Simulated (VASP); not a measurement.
Runs of VASP 6.6.1 on NaCrO2. Symmetry: R-3m, No. 166, trigonal system. The conventional cell has a = 2.991 Å, b = 2.991 Å, c = 15.762 Å, α = 90.00°, β = 90.00°, γ = 120.00°. Around Cr (site symmetry -3m) lie 6 O at 2.02 Å. Na (site symmetry -3m) has 6 O at 2.34 Å as nearest neighbours. O (site symmetry 3m) has 3 Cr at 2.02 Å as nearest neighbours. The cell is a database's computed one.

```tsv
task	potentials or basis	cell	cutoff (eV)	smearing	gap on the mesh (eV)	pressure (GPa)	moment (μB)
band structure	VASP PAW PBE potentials, release 64 (Cr_pv, Na_pv, O)	as given	520	fermi-dirac 0.05 eV	1.33	-	3.00
relaxation of cell and atoms	VASP PAW PBE potentials, release 64 (Cr, Na, O)	relaxed	580	fermi-dirac 0.05 eV	1.42	0.0	3.00
band structure	VASP PAW PBE potentials, release 64 (Cr, Na, O)	as given	500	fermi-dirac 0.05 eV	1.35	(a)	3.00
single point	VASP PAW PBE potentials, release 64 (Cr_pv, Na_pv, O)	as given	520	gaussian 0.029 eV	1.33	4.7	3.00
```

Alike in all rows: level PBE; spin collinear, ferromagnetic start; k mesh 10 × 10 × 10.

Q: Fill in the values left out.

A: (a) 3.3.

Caveats: a cell with one magnetic atom can't hold antiferromagnetic order, which such compounds often take.

A k mesh can miss the band edges.

The runs don't all hold the same shells in valence.

Wall times with 4 atoms in the input: PBE single point, 10 min; PBE band structure (2 runs), 7.1 to 14 min each; PBE cell relaxation, 21 min. They ran on one MPI rank of Intel Xeon Platinum 8559C (Emerald Rapids). Launch command: `mpirun -np 1 vasp_std > vasp.out`. Each time covers all that its run computed. The hosts were shared with other jobs.
